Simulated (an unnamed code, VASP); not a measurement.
# GeSe: VASP beside the unnamed code

```
Ge Se
1.0
     0.00000    3.17286    3.17286
     3.17286    0.00000    3.17286
     3.17286    3.17286    0.00000
Ge Se
1 1
Cartesian
  0.0000 0.0000 0.0000
  4.7593 4.7593 4.7593
```

Alike in both runs: functional PBE; k mesh 6 × 6 × 6; occupations gaussian, width 0.1 eV; no spin polarisation.

The unnamed code relaxed the structure, and its values are those at the end. VASP's run is a single point on that final structure, the one shown.

```csv
,VASP,unnamed code
version,VASP 6.6.1,unnamed code
potentials or method,"VASP PAW PBE potentials, release 64 (Ge_d, Se)","scalar-relativistic, plane waves, PAW"
plane-wave cutoff (eV),520,420
valence electrons in the cell,20,30
```

```tsv
	VASP	unnamed code	unnamed code less VASP
gap on the k mesh at the Fermi level (eV)	0.15	0.15	+0.002
least direct gap on the mesh (eV)	0.83	0.83	+0.001
pressure (GPa)	0.1	0.1	-0.03
```

The two sets of potentials don't hold the same shells in valence.

A k mesh can miss the band edges.
